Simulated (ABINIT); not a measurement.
The system is Li2Se.

```
Se Li
1.0
     0.00000    3.00250    3.00250
     3.00250    0.00000    3.00250
     3.00250    3.00250    0.00000
Se Li
1 2
Cartesian
  0.0000 0.0000 0.0000
  4.5038 4.5038 4.5038
  1.5012 1.5012 1.5012
```

Base run:

- Program: ABINIT 10.8.3 (patched build)
- Functional: TB-mBJ
- Potentials or basis: JTH PAW LDA v2.0
- Cutoff: 490 eV
- k mesh: 8 × 8 × 8
- Occupations: fermi-dirac, width 0.05 eV
- Spin: no spin polarisation

Its results: band gap on the k mesh 4.28 eV, indirect (least direct gap 4.80 eV).

Problem. The run is repeated on the same cell with these changes: functional from TB-mBJ to LDA; cutoff from 490 eV to 408 eV; fine-grid cutoff from 979.61 eV to 816.342 eV. What comes out?

Solution. Band gap on the k mesh 2.80 eV, indirect (least direct gap 3.19 eV).

Caveats: the constant c of TB-mBJ comes from the pseudo density here, which moves gaps by up to 0.3 eV between sets of potentials (some runs).

Wall times with 3 atoms in the input: LDA band structure, 13 s; TB-mBJ band structure, 1.7 min. They ran on 4 MPI ranks of AMD EPYC 7R43 (Zen 3). Launch command: `mpirun --bind-to none -np 4 abinit run.abi > log 2>&1`. This isn't a like-for-like benchmark. The hosts were shared with other jobs, which can slow a run.
